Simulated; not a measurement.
Computed properties of SrC₂ (C2/c)

All numbers come from an electronic-structure code. Calculated for a static, non-magnetic cell.

Structure: a 6-atom cell of SrC₂ (C2/c) from a materials database, at its r2SCAN minimum. The symmetry is C2/c (No. 15, monoclinic); conventional cell a = 7.042 Å, b = 4.450 Å, c = 7.723 Å, β = 107.2°, 19.26 Å³ an atom. Sr is surrounded by 8 C at 2.76–2.99 Å; C is surrounded by 1 C at 1.25 Å and 4 Sr at 2.76–2.99 Å.

```cif
data_structure
_symmetry_space_group_name_H-M 'C2/c'
_symmetry_Int_Tables_number 15
_cell_length_a 7.0415
_cell_length_b 4.4496
_cell_length_c 7.7229
_cell_angle_alpha 90.000
_cell_angle_beta 107.245
_cell_angle_gamma 90.000
_cell_volume 231.10
loop_
_atom_site_label
_atom_site_type_symbol
_atom_site_symmetry_multiplicity
_atom_site_Wyckoff_symbol
_atom_site_fract_x
_atom_site_fract_y
_atom_site_fract_z
_atom_site_occupancy
Sr1 Sr 4 e 0.00000 0.82078 0.75000 1
C1 C 8 f 0.77833 0.35401 0.55629 1
```

Band edges at fixed r2SCAN geometry:

| level | k mesh | gap (eV) | kind | edges | least direct gap (eV) | rough cost |
| --- | --- | --- | --- | --- | --- | --- |
| LDA | 8×8×4 | 2.03 | indirect | Γ–C (0.58) → Y₂ | 2.34 | 17 core-seconds |
| PBE | 8×8×4 | 2.20 | indirect | Γ–C (0.60) → Y₂ | 2.50 | 22 core-seconds |
| PBE+SOC | 8×8×4 | 2.20 | indirect | Γ–C (0.58) → Y₂ | 2.50 | 110 core-seconds |
| r2SCAN | 8×8×4 | 2.53 | indirect | Γ–C (0.58) → Y₂ | 2.85 | 40 core-seconds |
| HSE06 | 4×4×2 | 3.48 | indirect | Γ–C (0.58) → Y₂ | 3.82 | 2.3 core-minutes |
| DDH-PBE0 | 4×4×2 | 4.49 | indirect | Γ–C (0.58) → Y₂ | 4.85 | 4 core-minutes |
| PBE0 | 4×4×2 | 4.22 | indirect | Γ–C (0.58) → Y₂ | 4.57 | 2.2 core-minutes |

PBE: smearing of 0.02 eV; the others have fixed occupations.
Wave cutoffs: 420 eV, 500 eV (r2SCAN).
Points off the special ones are mesh points or PBE's searched band edges, reused at the other levels. Run but not listed, since they were read on a mesh alone, on too coarse a mesh, or into states of the vacuum: LC-ωPBE.
Costs come from shared machines and give only the order; PBE's includes the band path. The runs had 4 threads of Arm Neoverse V1, with other jobs on the host.

The HSE06 gap is indirect, 3.48 eV (Γ–C (0.58 of the way from Γ) to Y₂), below the direct gap of 3.82 eV at Y₂. Spin-orbit coupling changes the PBE gap by -0.001 eV, to 2.20 eV.

r2SCAN covers 26 % of the step from PBE to HSE06, while HSE06 needs about 3 times r2SCAN's rough cost (on a coarser mesh). Spin-orbit coupling moves PBE's least or direct gap by up to 0.001 eV, so it can be left out where a tenth of an eV counts. Among these functionals the gap stays indirect.

On the PBEsol cell (a = 6.952 Å, b = 4.375 Å, c = 7.730 Å, β = 107.7°), with PBEsol: The zone-centre optical frequencies run from 54 to 1874 cm⁻¹, none imaginary (the rest of the zone wasn't tested). The long-range field leaves the highest mode where it is. The electronic dielectric tensor ε∞ is a tensor with principal values 3.48, 3.81, 3.81. With the ions relaxed, ε⁰ is a tensor with principal values 8.7, 8.8, 9.5. Born charges, averaged over directions: Sr +2.34, C -1.17 e.

Only the levels marked +SOC include spin-orbit coupling.
